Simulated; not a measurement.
Runs of the program on Se. The structure is trigonal, space group P3_121 (No. 152). The conventional cell has a = 4.366 Å, b = 4.366 Å, c = 4.954 Å, α = 90.00°, β = 90.00°, γ = 120.00°. Around Se (site symmetry 2) lie 2 Se at 2.37 Å.

```csv
task,level,cell,k mesh,cutoff (eV),points for each segment of the path,mesh quality,gap on the mesh (eV),pressure (GPa),relaxed volume (Å³/atom),largest force (eV/Å)
band structure,HSE03,as given,4 × 4 × 3,420,4,coarse,-,-,-,0.11
relaxation of cell and atoms,r2SCAN0,relaxed,4 × 4 × 3,500,-,coarse,(b),-,31.10,-
band structure,BLYP,as given,7 × 7 × 6,420,14,not flagged,1.23,6.2,-,0.67
relaxation of cell and atoms,BLYP,relaxed,7 × 7 × 6,420,-,not flagged,1.61,0.0,45.75,-
relaxation of cell and atoms,PBE,relaxed,7 × 7 × 6,420,-,not flagged,(a),0.0,29.77,-
```

Alike in all rows: potentials or basis built-in PAW; no spin polarisation; smearing fermi-dirac 0.05 eV.

Estimate the missing entries.

(a) 1.20; (b) 3.69.

Caveats: some runs use coarse meshes; the PAW data sets come from PBE, with cores solved anew for the run's functional, which leaves a small shift of forces and pressure (some runs); the plane-wave basis is chosen anew once the cell has moved, so the energies of steps on either side of that aren't comparable (some runs); the k mesh misses the band edges, so the gap on the mesh is wider than the one along the path (some runs); odd divisions of the mesh miss points on the zone boundary, where band edges often lie, so the gap on the mesh can be too wide (some runs); the potentials were made for another functional, which shifts forces and pressure (some runs); the volume moved by +14 % from the deposited cell, more than functionals usually miss (some runs); the volume moved by over 15 % (some runs).

A k mesh can miss the band edges, and the runs leave out spin-orbit coupling on Se.

Not every run made on this cell is shown here.

Wall-clock times with 3 atoms in the input: BLYP band structure, 22 s; PBE cell relaxation, 37 s; BLYP cell relaxation, 1.9 min; r2SCAN0 cell relaxation, 3.1 min; HSE03 band structure, 7.2 min. They ran on 2 threads of various Arm Neoverse and Intel Xeon processors. Launch command of the longest: `dft run input.yaml --threads 2 --pin off --max-ram 5632MiB --backend cpu --events-out ev --progress --plain --runs-dir out`. The times give a sense of scale, and aren't a controlled comparison. The hosts were shared with other jobs. The program was a development build.
